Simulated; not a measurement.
One relaxed cell of BrF3 at several levels

A database entry relaxed whole under r2SCAN at zero pressure (Cmc2_1, No. 36):

```
Br F
1.0
     2.69162   -3.78411    0.00000
     2.69162    3.78411    0.00000
     0.00000    0.00000    6.30867
Br F
2 6
Direct
  0.65873 0.34127 0.06711
  0.34127 0.65873 0.56711
  0.87494 0.12506 0.94890
  0.12506 0.87494 0.44890
  0.42972 0.57028 0.22733
  0.57028 0.42972 0.72733
  0.75987 0.24013 0.31865
  0.24013 0.75987 0.81865
```

Its volume is 16.06 Å³ an atom, -0.1 % against the entry's 16.07, a cell as deposited in COD (1991).

Single points on this cell with plane-wave PAW DFT (r2SCAN 500 eV, hybrids 420 eV; fermi-dirac occupations of width 0.020 eV; no moments): r2SCAN on a 6×6×6 Γ-centred mesh; HSE06 on a 4×4×4 Γ-centred mesh; PBE0 on a 4×4×4 Γ-centred mesh.

Q: What does each level give for gap and charges?

A: The runs give:

| level | gap (eV), or kind | pressure (GPa) | Bader charge of Br (e) | Bader charge of F (e) |
| --- | --- | --- | --- | --- |
| r2SCAN | 2.80 | 0.0 | +1.60 | -0.53 |
| HSE06 | 4.11 | -1.2 | +1.67 | -0.56 |
| PBE0 | 4.88 | -1.2 | +1.68 | -0.56 |

Under r2SCAN the gap is 2.80 eV, over mesh and band path. HSE06 moves it by +1.31 eV and PBE0 by +2.08 eV; PBE0 keeps its exact exchange at long range, which widens the gap over HSE06's by 0.77 eV on their common mesh. The charge on Br goes from +1.60 to +1.67 e under HSE06.

Caveats: the relaxation kept the start's symmetry; HSE06 is read on its mesh and at the zone's corners, PBE0 on its mesh alone; hybrid pressures are good to a few tenths of a GPa; no spin-orbit coupling, which narrows gaps of heavier elements; pressure is positive in compression.

Timing: 4 timed runs behind this (inputs of 8 atoms) needed 88 s to 4.2 min of wall time each, on 2 threads of Arm Neoverse V1. Launch command: `dft run input.yaml --threads 2 --pin off --max-ram 5632MiB --backend cpu --events-out ev --progress --plain --runs-dir out`. The hosts were shared, so the times are rough. The program was a development build.
